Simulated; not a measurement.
ZnNi:

```
Zn Ni
1.0
     2.90830    0.00000    0.00000
     0.00000    2.90830    0.00000
     0.00000    0.00000    2.90830
Zn Ni
1 1
Direct
  0.50000 0.50000 0.50000
  0.00000 0.00000 0.00000
```

```yaml
Program: an electronic-structure code
Task: single point
Functional: PBE
Potentials_or_basis: all-electron LAPW, scalar-relativistic
Cutoff: 303 eV (chosen from the basis error)
Basis_error_allowed: 0.001 eV/atom
k_mesh: 9 × 9 × 9
Occupations: fermi-dirac, width 0.05 eV
Spin: collinear spin, ferromagnetic start
Starting_moments: "[0.0, 1.0] μB"
```

On this cell: pressure -2.4 GPa; largest force zero by symmetry; net moment 0.09 μB per cell; site moments Zn -0.00; Ni +0.09 μB; band gap on the k mesh none (metal or under the smearing width).

The same run follows on a disturbed copy (atoms moved at random, drawn with an rms of 0.05 Å):

```
Zn Ni
1.0
     2.90830    0.00000    0.00000
     0.00000    2.90830    0.00000
     0.00000    0.00000    2.90830
Zn Ni
1 1
Direct
  0.50771 0.51846 0.50057
  0.01689 0.00479 0.99024
```

Problem. What changes?

Solution. The energy (extrapolated to zero smearing) moves by +4.6 meV/atom; pressure -2.2 GPa; largest force 0.328 eV/Å; net moment 0.09 μB per cell; site moments Zn -0.00; Ni +0.09 μB; band gap on the k mesh none (metal or under the smearing width).

Forces on the atoms (eV/Å):
```
Zn   0.155 -0.230 -0.174
Ni  -0.155  0.230  0.174
```

Stress tensor (GPa, compression positive):
```
-2.15 -0.14 -0.11
-0.14 -2.21  0.16
-0.11  0.16 -2.16
```

Caveats: the starting moments weren't kept.

Run time: one of the runs behind this, the PBE single point (2 atoms in its input), took 5.9 s (wall time) on 2 threads of AMD EPYC 9R45 (Zen 5), with a peak memory of 0.47 GiB. Launch command: `dft run input.yaml --threads 2 --pin off --max-ram 5120MiB --backend cpu --events-out ev --progress --plain --runs-dir out`. The host was shared, so the time is rough. The program was a development build.
